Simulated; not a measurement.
Ni3Pt: the effect of starting spin order

Crystal: Ni3Pt.

```
CELL_PARAMETERS angstrom
3.62457 0.00000 0.00000
0.00000 3.62457 0.00000
0.00000 0.00000 3.62457
ATOMIC_POSITIONS crystal
Pt 0.00000 0.00000 0.00000
Ni 0.50000 0.50000 0.00000
Ni 0.00000 0.50000 0.50000
Ni 0.50000 0.00000 0.50000
```

The cell comes from a database or a generator and needn't be the stable form of this composition.

Alike in all runs:

- Program: an electronic-structure code
- Task: single point
- Functional: PBEsol
- Potentials or basis: all-electron LAPW, scalar-relativistic
- Cutoff: 285 eV (chosen from the basis error)
- Basis error allowed: 0.002 eV/atom
- k mesh: 7 × 7 × 7
- Occupations: fermi-dirac, width 0.05 eV

One run gave: energy over the lowest run 24.9 meV/atom; final net moment 0.00 μB; final largest site moment 0.00 μB. Which starting spin order did it use?
A. ferri
B. off
C. afm
D. fm

B.

```tsv
starting spin order	spin	starting moments	energy over the lowest run (meV/atom)	final net moment (μB)	final largest site moment (μB)
fm	collinear spin, ferromagnetic start	[0.0, 1.0, 1.0, 1.0] μB	0.0	2.08	0.62
off	no spin polarisation	-	24.9	0.00	0.00
afm	collinear spin, antiferromagnetic start	[0.0, 1.0, -1.0, 1.0] μB	0.0	2.08	0.62
ferri	collinear spin, ferrimagnetic start	[0.0, 1.0, -0.5, 1.0] μB	0.0	2.08	0.62
```

Caveats: the starting moments weren't kept (some runs).

Cost: 4 timed runs behind this (PBEsol single point; inputs of 4 atoms) needed 7.5 to 37 s of wall time each, on 4 threads of Arm Neoverse V1. Launch command: `dft run input.yaml --threads 4 --pin off --max-ram 12288MiB --backend cpu --events-out ev --progress --plain --runs-dir out`. The hosts were shared, so the times are rough. The program was a development build.
